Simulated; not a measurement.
TiS$_{2}$: stiffness from a series of strains

```yaml
crystal:
  lattice:
    - [3.41200, 0.00000, 0.00000]
    - [-1.70600, 2.95488, 0.00000]
    - [0.00000, 0.00000, 5.69500]
  atoms:
    - { symbol: Ti, position: [0.00000, 0.00000, 0.00000] }
    - { symbol: S, position: [0.33333, 0.66667, 0.25000] }
    - { symbol: S, position: [0.66667, 0.33333, 0.75000] }
```

Atoms are numbered in the order listed.

The cell comes from COD entry 1537865, which wasn't checked; take it as a given geometry. It is an old determination, and later ones may differ.

The calculation used DFT, LDA, all-electron LAPW, scalar-relativistic.

Settings: a Γ-centred 12×12×7 k mesh, Fermi–Dirac smearing of 0.05 eV, basis error target 1 meV/atom, no spin polarisation.

The strain is applied along the Cartesian axes of the cell as listed (the other components stay zero). Fractional coordinates are held (clamped ions).

σ is the change of stress from the unstrained cell, whose pressure is -6.26 GPa (positive in compression); in σ tension is positive, so slopes are stress–strain coefficients at that pressure. In a metal the k mesh adds noise.

Only quantities that a quadratic follows smoothly over the whole series are listed; rougher ones are left out.

```csv
εzz,σzz (GPa),σxx (GPa)
-0.0200,-2.85,-1.25
0.0000,0.00,0.00
0.0100,1.34,0.56
0.0200,2.66,1.07
```

Task: Fit the series and read off the stiffness at zero strain.

Result: Least-squares fits y = p0 + p1 x + p2 x² to the rows give σzz (GPa): p1 = 138, p2 = -230; σxx (GPa): p1 = 58, p2 = -230. So C33 = 138 GPa and C13 = 58 GPa, for these axes.

Task: One run, at εzz = -0.0100, is withheld. Predict its row.

Result: The fits give -1.40, -0.60; the run gave -1.39, -0.60.

Cost: 5 timed runs behind this (inputs of 3 atoms) took 47 to 58 s of wall time each (median 48 s), on one thread of Arm Neoverse V1. Launch command: `dft run input.yaml --threads 1 --pin off --max-ram 4096MiB --backend cpu --events-out ev --progress --plain --runs-dir out`. The hosts were shared, so the times are rough. The program was a development build.
